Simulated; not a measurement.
**TiAl: the effect of functional**

Crystal: TiAl.

```
Ti Al
1.0
     3.20012    0.00000    0.00000
     0.00000    3.20012    0.00000
     0.00000    0.00000    3.20012
Ti Al
1 1
Direct
  0.00000 0.00000 0.00000
  0.50000 0.50000 0.50000
```

The cell comes from a database or a generator and needn't be the stable form of this composition.

The cell isn't the ideal one: volume scaled by 1.02.

Alike in all runs:

- Program: an electronic-structure code
- Task: single point
- Potentials or basis: all-electron LAPW, scalar-relativistic
- Basis error allowed: 0.001 eV/atom
- k mesh: 8 × 8 × 8
- Occupations: fermi-dirac, width 0.05 eV
- Spin: no spin polarisation

```tsv
functional	cutoff	pressure (GPa)
LDA	202 eV (chosen from the basis error)	-7.8
PBEsol	201 eV (chosen from the basis error)	?
r2SCAN	201 eV (chosen from the basis error)	-2.9
```

Problem. What does the run with functional PBEsol give?

Solution. Pressure -4.5 GPa.

Runs at the PBE level aren't shown here.

Wall time of the runs with 2 atoms in the input: PBEsol single point, 17 s; r2SCAN single point, 17 s; LDA single point, 18 s. They ran on one thread of Intel Xeon at 2.5 GHz (Skylake/Cascade Lake). The times give a sense of scale, and aren't a controlled comparison. The hosts were shared, and the program was a development build.
